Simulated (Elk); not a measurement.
KI in Elk: the effect of functional

The system is KI.

```
I K
1.0
     0.00000    3.53277    3.53277
     3.53277    0.00000    3.53277
     3.53277    3.53277    0.00000
I K
1 1
Cartesian
  3.5328 3.5328 3.5328
  0.0000 0.0000 0.0000
```

Alike in all runs:

- Program: Elk 11.2.3 (patched build)
- Task: band structure
- Potentials or basis: APW+lo
- rgkmax: 8
- k mesh: 7 × 7 × 7
- Occupations: fermi-dirac, width 0.05 eV
- Spin: no spin polarisation

| functional | gap on the mesh (eV) |
| --- | --- |
| PBE | 3.98 |
| LDA | ? |
| PBEsol | 3.83 |
| TB-mBJ | 5.84 |

Question: What does the run with functional LDA give?

Answer: gap on the mesh 3.61 eV.

Caveats: spin-orbit coupling is left out, which moves the levels of the heavy elements; some core charge leaks from the spheres; this is a model potential without an energy functional, so only levels have meaning (some runs).

Time and hardware: 4 timed runs behind this (inputs of 2 atoms) needed 16 to 78 s of wall time each, on 2 threads of Arm Neoverse V1. The hosts were shared, so the times are rough.
